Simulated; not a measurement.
**YRh: a relaxation**

Aim: a sound relaxation of YRh. The structure is shown as the input types it.

Program: an electronic-structure code. Level of theory: Kohn-Sham DFT, with the functional, basis and potentials that each input names. These are calculated values, not measurements.

## (1) The starting structure

Symmetry: Pm-3m, No. 221, cubic system. Conventional cell: a = 3.407 Å, b = 3.407 Å, c = 3.407 Å, α = 90.00°, β = 90.00°, γ = 90.00°. Y (site symmetry m-3m) is surrounded by 8 Rh at 2.95 Å. Rh (site symmetry m-3m) has 8 Y at 2.95 Å as nearest neighbours.

Coordinates:

```
CELL_PARAMETERS angstrom
3.40700 0.00000 0.00000
0.00000 3.40700 0.00000
0.00000 0.00000 3.40700
ATOMIC_POSITIONS crystal
Y 0.50000 0.50000 0.50000
Rh 0.00000 0.00000 0.00000
```

## (2) The run

input.yaml

```yaml
crystal:
  lattice:
    - [3.407, 0.0, 0.0]
    - [0.0, 3.407, 0.0]
    - [0.0, 0.0, 3.407]
  atoms:
    - { symbol: "Y", position: [0.5, 0.5, 0.5] }
    - { symbol: Rh, position: [0.0, 0.0, 0.0] }
kpoints:
  mp_grid: { grid: [12, 12, 12] }
scf:
  occupations: { method: fermi_dirac, width: 0.1 }
  max_iter: 50
hamiltonian:
  xc: pbesol
  pseudopotentials: { kind: paw }
  hubbard: { sites: [{ species: "Y", l: d, u_eff: -5.0 }] }
relax:
  f_tol: 0.002
  max_steps: 80
  cell: {}
output:
  forces: true
  stress: true
```

Run with:

```
$ dft run input.yaml --threads 1 --pin off --max-ram 3072MiB --backend cpu --events-out ev --progress --plain --runs-dir out
```

**Question.** How will this run end, and is anything wrong with its input?

The program finished normally. That alone doesn't make the input a sound one.

The suspect setting: hamiltonian.hubbard.sites is [{species: Y, l: d, u_eff: -5.0}]. A U of this value distorts the shell's occupations and the levels near the Fermi energy.

The test: delete hamiltonian.hubbard.sites.

Of two timed runs behind this (inputs of 2 atoms), the shorter took 16 s of wall time and the longer 24 s, on one thread of Arm Neoverse V1. Of these: PBEsol relaxation, 16 s. The hosts were shared, and the program was a development build.
